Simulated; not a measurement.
A run on Ga2AsP that went wrong

The input below was meant for crystalline Ga2AsP, with r2SCAN, plane waves and PAW.

```yaml
crystal:
  lattice:
    - [1.965109438, 1.134556463, 6.4172648725]
    - [-1.965109438, 1.134556463, 6.4172648725]
    - [0.0, -2.2691129261, 6.4172648725]
  atoms:
    - { symbol: Ga, position: [0.9975557, 0.9975557, 0.9975557] }
    - { symbol: Ga, position: [0.50249104, 0.50249104, 0.50249104] }
    - { symbol: P, position: [0.62501978, 0.62501978, 0.62501978] }
    - { symbol: As, position: [0.12493347, 0.12493347, 0.12493347] }
basis:
  ecutwfc: 500
kpoints:
  mp_grid: { grid: [12, 12, 12] }
hamiltonian:
  xc: r2scan
scf:
  occupations: { method: gaussian, width: 0.02 }
  max_iter: 12
  convergence: { dr2_threshold: "1e-19 eV" }
output:
  forces: true
  stress: true
  eigenvalues: true
```

Command:

```bash
dft run input.yaml --threads 1 --pin off --max-ram 2560MiB --backend cpu --events-out ev --progress --plain --runs-dir out
```

The program printed (HF is the Harris–Foulkes energy, dr2 the density residual in eV):

```text
basis.fft_grid_basis auto: the FFT boxes are laid along the combinations [[1, 0, -1], [0, 1, -1], [0, 0, 1]] of the cell's own vectors, 3.930, 3.930 and 6.807 Å long. The dense box has 30×30×50 points. Along the cell's own vectors, as sized, it would have 50×50×50, 2.78 times as many. Of the 6 symmetry operations that the crystal satisfies within crystal.symmetry.tolerance (time reversal apart …
Pseudopotential: Ga, paw, valence charge 13, recommended cutoff 500 eV (meta_gga)
Pseudopotential: P, paw, valence charge 5, recommended cutoff 500 eV (meta_gga)
Pseudopotential: As, paw, valence charge 15, recommended cutoff 500 eV (meta_gga)
Crystal: 4 atoms, lattice volume = 85.845 Å³
Basis set: ecut = 500 eV, 2135 PW (Γ), FFT grids on a1−a3, a2−a3, a3, exchange–correlation on 120×120×200 points (64 copies of the dense FFT grid, shifted against one another)
Bands: 28, of which v1, the nominal top of the filled ones, is band 23 counted from 1 (22 counted from 0)
Symmetry: 6 space group operations
Space group: R3m (ITA 160), of the structure as read, at distance tolerance 4.4e-5 Å
k-points: 189 of 1728 (time reversal used)
PAW frozen core: Ga, regenerated for the run's functional (the file was generated under x = pbe(κ = 0.804, μ = 0.2195), c = pbe(β = 0.0667))
PAW frozen core: P, regenerated for the run's functional (the file was generated under x = pbe(κ = 0.804, μ = 0.2195), c = pbe(β = 0.0667))
PAW frozen core: As, regenerated for the run's functional (the file was generated under x = pbe(κ = 0.804, μ = 0.2195), c = pbe(β = 0.0667))
Initial density: superposition of atomic densities, corrected by the library's trained network
SCF iter   1: HF=-13206.188098 eV  Δρ=8.43e-3  dr2=3.64e-2  dr2_τ=1.13e-2
SCF iter   2: HF=-13206.204261 eV  Δρ=1.99e-3  dr2=2.64e-3  dr2_τ=1.56e-4
SCF iter   3: HF=-13206.203432 eV  Δρ=1.83e-3  dr2=1.37e-3  dr2_τ=1.82e-5
automatic band count: iteration 3 solves 27 bands in place of 28: the levels show a gap, and the empty bands left out lie too high to hold charge; the band table lists the bands solved (type scf.n_extra_bands for more)
SCF iter   4: HF=-13206.203596 eV  Δρ=3.66e-4  dr2=1.03e-4  dr2_τ=1.67e-6
   ...
SCF iter  10: HF=-13206.203600 eV  Δρ=3.35e-7  dr2=1.15e-10  dr2_τ=1.24e-12
SCF iter  11: HF=-13206.203600 eV  Δρ=8.17e-8  dr2=7.29e-12  dr2_τ=7.52e-14
SCF iter  12: HF=-13206.203600 eV  Δρ=1.91e-8  dr2=4.71e-13  dr2_τ=1.88e-14
automatic band count: iteration 12 solves 28 bands in place of 27: the SCF can't look for a level among the bands left out, or has no iteration left to take one in, so it keeps every band
Error: did not converge after 12 iterations: dr2 = 4.71e-13 (threshold 1.00e-19), under the density mixer `msr1`, which `scf.mixing.algorithm: auto` chose by the deck's other keys (type `scf.mixing.algorithm: msr1` to keep it); raise `scf.max_iter`, which need not help a stalled SCF …
```

Question: What is wrong, and how is it cured?

Answer: The fault is an SCF threshold too tight for the iterations allowed. The residual can't fall so far within the iterations allowed. The cure is the default threshold.

The change to the input:

```diff
 scf:
-  max_iter: 12
-  convergence: { dr2_threshold: "1e-19 eV" }
```

Result of the mended run: a gap on the mesh of 1.46 eV, a pressure of 0.02 GPa.

Time of the mended run: 2.2 min on 1 thread of AMD EPYC 7R43 64-Core Processor (Zen 3), on a shared host, peak memory 0.89 GiB.